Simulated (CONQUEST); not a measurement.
# CdSe (F-43m) in CONQUEST: a series of runs

One crystal, CdSe, is run at these levels: PBEsol; tasks: equation of state.

Program: CONQUEST 1.3. These are calculated values, not measurements. Logs are shortened: lines on timing, memory, paths and dates and some standing lists are left out, and cuts for length are marked.

## Step 1: The crystal as given

The structure is cubic, space group F-43m (No. 216). The conventional cell has a = 6.141 Å, b = 6.141 Å, c = 6.141 Å, α = 90.00°, β = 90.00°, γ = 90.00°. Around Cd (site symmetry -43m) lie 4 Se at 2.66 Å. Around Se (site symmetry -43m) lie 4 Cd at 2.66 Å.

Measurements of this composition are mostly on another form, of space group No. 186.

## Step 2: Equation of state, PBEsol, 27.21 Å³/atom (volume scaled by 0.94)

The input, Conquest_input:

```
IO.Title CdSe
IO.Coordinates coords.dat
IO.FractionalAtomicCoords T
IO.Iprint 2
IO.Iprint_init 1
General.NumberOfSpecies 2
General.PseudopotentialType hamann
AtomMove.TypeOfRun static
AtomMove.FullStress T
Grid.PointsAlongX 48
Grid.PointsAlongY 48
Grid.PointsAlongZ 60
DM.SolutionMethod diagon
Diag.MPMesh T
Diag.GammaCentred T
Diag.MPMeshX 6
Diag.MPMeshY 6
Diag.MPMeshZ 5
Diag.kT 0.00183747
minE.SCTolerance 1e-6
SC.MaxIters 100
IO.AtomChargeOutput T
%block ChemicalSpeciesLabel
1 112.410 Cd
2 78.960 Se
%endblock
```

The input, coords.dat:

```
    8.0377264441     0.0000000000     0.0000000000
    0.0000000000     8.0377264441     0.0000000000
    0.0000000000     0.0000000000    11.3670617482
4
  0.0000000000   0.0000000000   0.0000000000 1 T T T
  0.5000000000   0.5000000000   0.5000000000 1 T T T
  0.0000000000   0.5000000000   0.7500000000 2 T T T
  0.5000000000   0.0000000000   0.2500000000 2 T T T
```

Potentials or basis: PseudoDojo NC PBEsol, DZP, grid of 48 × 48 × 60 points.

Run with:

```bash
Conquest
```

The log of the run:

```text
Simulation cell dimensions:     8.0377 a0 x     8.0377 a0 x    11.3671 a0

      Atomic coordinates (a0)
         Atom         X         Y         Z  Species
            1    0.0000    0.0000    0.0000        1
            2    4.0189    4.0189    5.6835        1
            3    0.0000    4.0189    8.5253        2
            4    4.0189    0.0000    2.8418        2

         Monkhorst-Pack mesh:   6 x   6 x   5 gamma-centred
        This calculation includes non-local pseudopotentials,
         with a maximum core radius of      6.68472097

    Job title: CdSe
    Job to be run: static calculation

    Ground state search:
      Support functions represented with PAO basis
      1:1 PAO to SF mapping
      Non-spin-polarised electrons
      Solving for the K matrix using diagonalisation
      Using Fermi-Dirac smearing

    Integration grid size:     48 x   48 x   60

    Integration grid spacing:  0.167 a0 x 0.167 a0 x 0.189 a0

    Number of species:  2
    --------------------------------------------------------
    |   #  mass (au)  Charge (e)  SF Rad (a0)  NSF  Label  |
    --------------------------------------------------------
    |   1    112.410      20.000        7.010   19  Cd     |
    |   2     78.960      16.000        6.631   18  Se     |
    --------------------------------------------------------
          SCF tolerance:                 0.00000100
          SCF iterations:               100

    LibXC version:  6. 2. 2
    Using the GGA functional Perdew, Burke & Ernzerhof SOL
    Using the GGA functional Perdew, Burke & Ernzerhof SOL

           radial cut-off to be used is taken to be max PAO cut-off radius for this species:    6.684721

           greatest ang. mom. for making density from PAOs:  2

           radial cut-off to be used is taken to be max PAO cut-off radius for this species:    6.366323

           greatest ang. mom. for making density from PAOs:  2
    Minimum blocs/proc is     2160. Maximum blocs/proc is     2160
    set_atom_dens: In set_atomic_density, electrons :      72.000000000000
 matrix_size & matrix_size_padH =           74          74

    Screened ion int: energy:    -475.158209221298 Ha

    new_SC_potl: Starting.  Tolerance:  0.10000E-05

    PulayMixSC: Starting Pulay mixing, A_up =  0.500 A_dn =  0.500
    PulayMixSC: Spin non-polarised calculation.
          Harris-Foulkes Energy            :      -592.696691749338697 Ha
          GroundState Energy (E-(1/2)TS)   :      -592.696691767758693 Ha
          Free Energy (E-TS)               :      -592.696691786178690 Ha
          DFT Total Energy                 :      -592.641223320615609 Ha
          Total number of electrons        :        71.999999999998266
    PulayMixSC: Pulay iteration     1 residual:              0.12245E-02
          Harris-Foulkes Energy            :      -592.672373679336260 Ha
          GroundState Energy (E-(1/2)TS)   :      -592.672373938943110 Ha
          Free Energy (E-TS)               :      -592.672374198550074 Ha
          DFT Total Energy                 :      -592.670024936154732 Ha
          Total number of electrons        :        72.000027169912897
    PulayMixSC: Pulay iteration     2 residual:              0.50253E-03
          Harris-Foulkes Energy            :      -592.671170843967388 Ha
          GroundState Energy (E-(1/2)TS)   :      -592.671170972766163 Ha
          Free Energy (E-TS)               :      -592.671171101565051 Ha
          DFT Total Energy                 :      -592.670950133191923 Ha
          Total number of electrons        :        72.000040439489140
    PulayMixSC: Pulay iteration     3 residual:              0.22747E-03
          Harris-Foulkes Energy            :      -592.670975941830761 Ha
          GroundState Energy (E-(1/2)TS)   :      -592.670976118277849 Ha
          Free Energy (E-TS)               :      -592.670976294725051 Ha
          DFT Total Energy                 :      -592.670974733755315 Ha
          Total number of electrons        :        72.000058690954063
    PulayMixSC: Pulay iteration     4 residual:              0.15478E-04
          Harris-Foulkes Energy            :      -592.670974973911484 Ha
          GroundState Energy (E-(1/2)TS)   :      -592.670975149875972 Ha
          Free Energy (E-TS)               :      -592.670975325840459 Ha
          DFT Total Energy                 :      -592.670974890855859 Ha
          Total number of electrons        :        72.000057857024089
    PulayMixSC: Pulay iteration     5 residual:              0.59593E-05
          Harris-Foulkes Energy            :      -592.670974891017750 Ha
          GroundState Energy (E-(1/2)TS)   :      -592.670975066548522 Ha
          Free Energy (E-TS)               :      -592.670975242079294 Ha
          DFT Total Energy                 :      -592.670974890351772 Ha
          Total number of electrons        :        72.000057228812338
    PulayMixSC: Pulay iteration     6 residual:              0.20823E-06
    PulayMixSC: Reached SCF tolerance of  0.20823E-06 after      6 iterations
      | Number of electrons      =        72.000057
      |* band energy as 2Tr[K.H] =       -98.957649582247868 Ha
      |  screened ion-ion energy =      -475.158209221297568 Ha
      |  Ha correction           =         1.580371289218475 Ha
      |  XC correction           =       -20.135490082949726 Ha
      | GS Energy as E-(1/2)TS   =      -592.670975066548522 Ha
      | Free Energy as E-TS      =      -592.670975242079294 Ha
      |* Harris-Foulkes energy   =      -592.670974891017750 Ha
      |* DFT total energy        =      -592.670974890351772 Ha
      |  estimated accuracy      =        -0.000000000665977 Ha

    force: Forces on atoms (Ha/a0)
    force:  Atom   X              Y              Z
    force:     1  -0.0000000000   0.0000000000  -0.0000000000
    force:     2  -0.0000000000  -0.0000000000   0.0000000000
    force:     3   0.0000000000  -0.0000000000  -0.0000000000
    force:     4  -0.0000000000   0.0000000000   0.0000000000

    force: Maximum force :        0.00000000(Ha/a0) on atom         1 in z direction
    force: Force Residual:        0.00000000 Ha/a0
    force: Total stress:         -2.74422234     0.00000000     0.00000000 GPa
                             0.00000000    -2.74422234     0.00000000
                             0.00000000     0.00000000    -2.72275044
    force: Average pressure:      2.73706504 GPa

    force: Finished force
    get_E_and_F: Change in energy during last step of electronic optimisation:  0.82894E-07

    BIBLIOGRAPHY: Please consider citing the following references in the conquest.bib file

    CONQUEST:         Bowler2002pt, Miyazaki2004, Nakata2020
    Basis:            Bowler2019
    DM:               Bowler:2006xr
    Pseudopotentials: Hamann2013, Bowler2019
    XC references from LibXC:
```

It took 43 s on 1 thread of Intel Xeon Platinum 8488C (Sapphire Rapids), shared host; peak memory 0.74 GiB.

What came out:

| Property | Result |
| --- | --- |
| Free energy | -16127.3988 eV |
| Pressure | 2.7 GPa |
| Band gap on the k mesh | 0.76 eV |
| Mulliken charges | Cd +0.44; Se -0.44 e |

Caveat: Mulliken charges move with the basis; an odd mesh through Γ misses points on the zone boundary, where band edges often lie; the basis of atomic orbitals isn't converged, which shifts pressures, moduli and gaps.

## Step 3: Equation of state, PBEsol, 27.78 Å³/atom (volume scaled by 0.96)

Conquest_input is that of step 2.

The input, coords.dat:

```
    8.0943320165     0.0000000000     0.0000000000
    0.0000000000     8.0943320165     0.0000000000
    0.0000000000     0.0000000000    11.4471141164
4
  0.0000000000   0.0000000000   0.0000000000 1 T T T
  0.5000000000   0.5000000000   0.5000000000 1 T T T
  0.0000000000   0.5000000000   0.7500000000 2 T T T
  0.5000000000   0.0000000000   0.2500000000 2 T T T
```

Potentials or basis: PseudoDojo NC PBEsol, DZP, grid of 48 × 48 × 60 points.

Run with:

```bash
Conquest
```

Wall time 44 s (1 thread of Intel Xeon Platinum 8488C (Sapphire Rapids), shared host); peak memory 0.74 GiB.

Results (log left out):

```yaml
Free_energy: -16127.4286 eV
Pressure: 1.4 GPa
Band_gap_on_the_k_mesh: 0.71 eV
Mulliken_charges: Cd +0.44; Se -0.44 e
```

Caveat: Mulliken charges move with the basis; an odd mesh through Γ misses points on the zone boundary, where band edges often lie; the basis of atomic orbitals isn't converged, which shifts pressures, moduli and gaps; the run breaks the cell's symmetry a little.

## Step 4: Equation of state, PBEsol, 28.36 Å³/atom (volume scaled by 0.98)

Conquest_input is that of step 3.

The input, coords.dat:

```
    8.1501567600     0.0000000000     0.0000000000
    0.0000000000     8.1501567600     0.0000000000
    0.0000000000     0.0000000000    11.5260622257
4
  0.0000000000   0.0000000000   0.0000000000 1 T T T
  0.5000000000   0.5000000000   0.5000000000 1 T T T
  0.0000000000   0.5000000000   0.7500000000 2 T T T
  0.5000000000   0.0000000000   0.2500000000 2 T T T
```

Run with:

```bash
Conquest
```

Wall time 37 s (1 thread of Intel Xeon Platinum 8488C (Sapphire Rapids), shared host); peak memory 0.71 GiB.

It converged, with:

```yaml
Free_energy: -16127.4412 eV
Pressure: 0.3 GPa
Band_gap_on_the_k_mesh: 0.66 eV
Mulliken_charges: Cd +0.43; Se -0.43 e
```

Caveat: Mulliken charges move with the basis; an odd mesh through Γ misses points on the zone boundary, where band edges often lie; the basis of atomic orbitals isn't converged, which shifts pressures, moduli and gaps; the run breaks the cell's symmetry a little.

## Step 5: Equation of state, PBEsol, 28.94 Å³/atom

Conquest_input is that of step 4.

The input, coords.dat:

```
    8.2052270573     0.0000000000     0.0000000000
    0.0000000000     8.2052270573     0.0000000000
    0.0000000000     0.0000000000    11.6039433870
4
  0.0000000000   0.0000000000   0.0000000000 1 T T T
  0.5000000000   0.5000000000   0.5000000000 1 T T T
  0.0000000000   0.5000000000   0.7500000000 2 T T T
  0.5000000000   0.0000000000   0.2500000000 2 T T T
```

Run with:

```bash
Conquest
```

It took 40 s on 1 thread of Intel Xeon Platinum 8488C (Sapphire Rapids), shared host; peak memory 0.69 GiB.

The run converged. Its results:

| Property | Result |
| --- | --- |
| Free energy | -16127.4381 eV |
| Pressure | -0.7 GPa |
| Band gap on the k mesh | 0.61 eV |
| Mulliken charges | Cd +0.43; Se -0.43 e |

Caveat: Mulliken charges move with the basis; an odd mesh through Γ misses points on the zone boundary, where band edges often lie; the basis of atomic orbitals isn't converged, which shifts pressures, moduli and gaps; the run breaks the cell's symmetry a little.

## Step 6: Equation of state, PBEsol, 29.52 Å³/atom (volume scaled by 1.02)

Conquest_input is that of step 5.

The input, coords.dat:

```
    8.2595678930     0.0000000000     0.0000000000
    0.0000000000     8.2595678930     0.0000000000
    0.0000000000     0.0000000000    11.6807929337
4
  0.0000000000   0.0000000000   0.0000000000 1 T T T
  0.5000000000   0.5000000000   0.5000000000 1 T T T
  0.0000000000   0.5000000000   0.7500000000 2 T T T
  0.5000000000   0.0000000000   0.2500000000 2 T T T
```

Potentials or basis: PseudoDojo NC PBEsol, DZP, grid of 48 × 48 × 60 points.

Run with:

```bash
Conquest
```

It took 38 s on 1 thread of Intel Xeon Platinum 8488C (Sapphire Rapids), shared host; peak memory 0.69 GiB.

Results (log left out):

```yaml
Free_energy: -16127.4204 eV
Pressure: -1.7 GPa
Band_gap_on_the_k_mesh: 0.56 eV
Mulliken_charges: Cd +0.43; Se -0.43 e
```

Caveat: Mulliken charges move with the basis; an odd mesh through Γ misses points on the zone boundary, where band edges often lie; the basis of atomic orbitals isn't converged, which shifts pressures, moduli and gaps; the run breaks the cell's symmetry a little.

## Step 7: Equation of state, PBEsol, 30.10 Å³/atom (volume scaled by 1.04)

Conquest_input is that of step 6.

The input, coords.dat:

```
    8.3132029535     0.0000000000     0.0000000000
    0.0000000000     8.3132029535     0.0000000000
    0.0000000000     0.0000000000    11.7566443640
4
  0.0000000000   0.0000000000   0.0000000000 1 T T T
  0.5000000000   0.5000000000   0.5000000000 1 T T T
  0.0000000000   0.5000000000   0.7500000000 2 T T T
  0.5000000000   0.0000000000   0.2500000000 2 T T T
```

Run with:

```bash
Conquest
```

Run time: 38 s. Hardware: 1 thread of Intel Xeon Platinum 8488C (Sapphire Rapids), shared host; peak memory 0.69 GiB.

Results (log left out):

| Item | Value |
| --- | --- |
| Free energy | -16127.3908 eV |
| Pressure | -2.4 GPa |
| Band gap on the k mesh | 0.52 eV |
| Mulliken charges | Cd +0.43; Se -0.43 e |

Caveat: Mulliken charges move with the basis; an odd mesh through Γ misses points on the zone boundary, where band edges often lie; the basis of atomic orbitals isn't converged, which shifts pressures, moduli and gaps; the run breaks the cell's symmetry a little.

## Step 8: Equation of state, PBEsol, 30.68 Å³/atom (volume scaled by 1.06)

Conquest_input is that of step 7.

The input, coords.dat:

```
    8.3661547185     0.0000000000     0.0000000000
    0.0000000000     8.3661547185     0.0000000000
    0.0000000000     0.0000000000    11.8315294680
4
  0.0000000000   0.0000000000   0.0000000000 1 T T T
  0.5000000000   0.5000000000   0.5000000000 1 T T T
  0.0000000000   0.5000000000   0.7500000000 2 T T T
  0.5000000000   0.0000000000   0.2500000000 2 T T T
```

Run with:

```bash
Conquest
```

Wall time 37 s (1 thread of Intel Xeon Platinum 8488C (Sapphire Rapids), shared host); peak memory 0.66 GiB.

It converged, with:

```yaml
Free_energy: -16127.3502 eV
Pressure: -3.2 GPa
Band_gap_on_the_k_mesh: 0.47 eV
Mulliken_charges: Cd +0.43; Se -0.43 e
```

Caveat: Mulliken charges move with the basis; an odd mesh through Γ misses points on the zone boundary, where band edges often lie; the basis of atomic orbitals isn't converged, which shifts pressures, moduli and gaps.

## Step 9: Equation of state, PBEsol

Potentials or basis: PseudoDojo NC PBEsol, DZP, grid of 48 × 48 × 60 points.

No new run: the results of the series are fitted here.

What came out:

| Item | Value |
| --- | --- |
| Equilibrium volume | 28.52 Å³/atom |
| Bulk modulus | 52 GPa |
| Pressure derivative of the bulk modulus | 4.8 (rough: it moves with the points fitted) |

Energy against volume, from the lowest point:
| volume (Å³/atom) | energy (meV/atom) |
| --- | --- |
| 27.206 | 10.59 |
| 27.784 | 3.15 |
| 28.363 | 0.00 |
| 28.942 | 0.76 |
| 29.521 | 5.20 |
| 30.100 | 12.60 |
| 30.679 | 22.74 |

Caveat: the DZP basis gives volumes some 2 % larger than converged bases do, and moduli off by several per cent; the basis of atomic orbitals isn't converged, which shifts pressures, moduli and gaps.
